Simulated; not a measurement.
Compressing AlIr

All numbers below come from DFT PBE, scalar-relativistic, plane waves, PAW. Run with 420 eV cutoff, 14×14×14 k-mesh, Gaussian smearing of 0.10 eV, no spin polarisation.

Reference structure (relaxed):

```
CELL_PARAMETERS angstrom
3.01566 0.00000 0.00000
0.00000 3.01566 0.00000
0.00000 0.00000 3.01566
ATOMIC_POSITIONS crystal
Al 0.00000 0.00000 0.00000
Ir 0.50000 0.50000 0.50000
```

Cell and atoms are relaxed at each pressure within the symmetry of the start, at zero temperature, so transitions that lower the symmetry aren't seen. The k-mesh given is that at zero pressure and may differ at others. a, b and c are the lengths of the cell vectors above.

Spin–orbit coupling is left out, which can shift energies with elements as heavy as these.

```csv
P (GPa),V (Å³/atom),V/V0,a (Å),b (Å),c (Å)
-2,13.84,1.009,3.025,3.025,3.025
0,13.71,1.000,3.016,3.016,3.016
2,13.60,0.992,3.007,3.007,3.007
5,13.43,0.979,2.995,2.995,2.995
10,13.18,0.961,2.976,2.976,2.976
20,12.74,0.929,2.943,2.943,2.943
40,12.04,0.878,2.888,2.888,2.888
```

(1) What bulk modulus and pressure derivative fit these points?

## Answers

(1) A third-order Birch–Murnaghan fit gives B0 = 230 GPa and B0' = 4.5.

Cost: 7 of the runs behind this (inputs of 2 atoms) took 6 to 20 s of wall time each (median 16 s), on 1 to 2 threads of Intel Xeon Platinum 8559C (Emerald Rapids), where recorded. Among them: PBE cell relaxation, 6 s on 2 threads. Some hosts were shared, so the times are rough. The program was a development build.
